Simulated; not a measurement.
SrNi2Ge2 under changes of volume

One of the cells (17.833 Å³/atom); the others are scaled copies at fixed shape and fractional positions:

```xyz
5
Lattice="-2.0776 2.0776 5.1642 2.0776 -2.0776 5.1642 2.0776 2.0776 -5.1642" Properties=species:S:1:pos:R:3 pbc="T T T"
Sr    0.0000    0.0000    0.0000
Ge    0.0000    0.0000    3.6872
Ge    0.0000    0.0000    6.6412
Ni    0.0000    2.0776    2.5821
Ni    2.0776    0.0000    2.5821
```

The cell comes from a database or a generator and needn't be the stable form of this composition.

```yaml
Program: an electronic-structure code
Functional: PBE
Potentials_or_basis: built-in PAW
Cutoff: "420 eV (not typed: the program's choice for these potentials)"
k_mesh: 9 × 9 × 9
Occupations: fermi-dirac, width 0.05 eV
Spin: collinear spin, ferromagnetic start
Starting_moments: "[0.0, 0.0, 0.0, 1.0, 1.0] μB"
```

```tsv
volume (Å³/atom)	energy over the lowest point (meV/atom)	pressure (GPa)	largest force (eV/Å)
16.763	?	?	?
17.120	25.27	7.2	0.610
17.476	11.97	4.8	0.445
17.833	3.72	2.7	0.294
18.190	0.00	0.7	0.154
18.546	0.34	-1.0	0.027
18.903	4.31	-2.5	0.091
```

**Question.** What does the run at 16.763 Å³/atom give?

**Answer.** Energy over the lowest point 44.21 meV/atom; pressure 9.9 GPa; largest force 0.789 eV/Å.

Worked out: A Birch-Murnaghan fit of order 3 (a polynomial in V^(-2/3)) to the other rows has its minimum at 18.33 Å³/atom with B0 = V·E''(V) = 89 GPa and B' = 4.7 at fixed shape and positions, which overstates the stiffness. It gives 44.28 meV/atom at 16.763 Å³/atom, against the run's 44.21, and -dE/dV = 9.9 GPa, against 9.9.

Energies are extrapolated to zero smearing.

Caveats: the starting moments weren't kept.

Timing: 7 timed runs behind this (PBE single point; inputs of 5 atoms) needed 22 to 31 s of wall time each (median 28 s), on 2 threads of AMD EPYC 7B13 (Zen 3). Launch command: `dft run input.yaml --threads 2 --pin off --max-ram 5120MiB --backend cpu --events-out ev --progress --plain --runs-dir out`. The hosts were shared, so the times are rough. The program was a development build.
